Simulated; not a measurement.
**ZrS2: from a guess to a relaxed structure**

All numbers below come from DFT PBE, scalar-relativistic, plane waves, PAW. Cutoff 420 eV, Gaussian smearing, Γ-centred meshes. Cell and atoms relax first on a coarse mesh and then on a finer one. In between, the cell is made exact in the group found at 0.06 Å. In metals the finer mesh still leaves noise of several meV/atom or more. The steps can't lower the symmetry of their start. No spin polarisation in the relaxation; trial moments died out in a coarse test.

The guess for ZrS2 was made by a generator: random cell by space group and Wyckoff sites (P4/nmm, No. 129). Lengths were set from tabulated atomic sizes, so they are only a guess.

```cif
data_structure
_symmetry_space_group_name_H-M 'P4/nmm:1'
_symmetry_Int_Tables_number 129
_cell_length_a 4.3704
_cell_length_b 4.3704
_cell_length_c 8.2731
_cell_angle_alpha 90.000
_cell_angle_beta 90.000
_cell_angle_gamma 90.000
_cell_volume 158.02
loop_
_atom_site_label
_atom_site_type_symbol
_atom_site_symmetry_multiplicity
_atom_site_Wyckoff_symbol
_atom_site_fract_x
_atom_site_fract_y
_atom_site_fract_z
_atom_site_occupancy
Zr1 Zr 2 c 0.50000 0.00000 0.19574 1
S1 S 4 f 0.50000 0.50000 0.19056 1
```

Energies over the elements count from the elements' standard structures at the same level, with no fitted energy shifts.

Q: Where does the relaxation end?

A: The symmetry stays P4/nmm (No. 129). The volume per atom shrinks by 5.0 %, from 26.3 to 25.0 Å³. The shortest distance goes from 2.19 Å (Zr–S) to 2.58 Å (Zr–S). The ratio c/a of the conventional cell changes by a factor of 0.83. The energy falls by about 1.5 eV/atom (the start's value is from the coarse mesh). The end is written in a standard setting, so origin, axes and order of atoms can differ from the start's. Conventional cell: a = 4.578 Å, c = 7.166 Å. Zr is surrounded by 4 S at 2.58 Å, 4 S at 2.90 Å and 4 Zr at 3.29 Å; around S lie 2 Zr at 2.58 Å, 2 Zr at 2.90 Å, 1 S at 2.98 Å and 4 S at 3.24 Å.

```
Zr S
1.0
     4.57811    0.00000    0.00000
     0.00000    4.57811    0.00000
     0.00000    0.00000    7.16592
Zr S
2 4
Direct
  0.50000 0.00000 0.04128
  0.00000 0.50000 0.95872
  0.50000 0.50000 0.20820
  0.00000 0.00000 0.20820
  0.00000 0.00000 0.79180
  0.50000 0.50000 0.79180
```

Q: Give its energy and gap.

A:

- Energy over the elements: −1.15 eV/atom
- Gap on the 8×8×6 mesh of the 6-atom cell: 0 eV (a metal)

The last run used Gaussian smearing of 0.10 eV. Weakly bound directions are ill-defined at this level, which has no dispersion term. The reference form of S is held partly by dispersion forces, which this level lacks. A structure relaxed within its symmetry needn't be a true minimum. Another cell of ZrS2 relaxed alike, in P-3m1 (a cell as deposited in COD), lies 0.41 eV/atom lower, so this cell isn't the stable form at this level.

Wall time of the runs, where recorded: PBE single point (2 runs, 6 atoms), 4 to 18 s each; PBE cell relaxation (3 runs, 3 to 6 atoms), 15 s to 4.6 min each. They ran on one thread of Intel Xeon at 2.7 GHz. Launch command: `dft run input.yaml --threads 1 --pin off --max-ram 2560MiB --backend cpu --events-out ev --progress --plain --runs-dir out`. Each time covers all that its run computed. The hosts were shared, and the program was a development build.
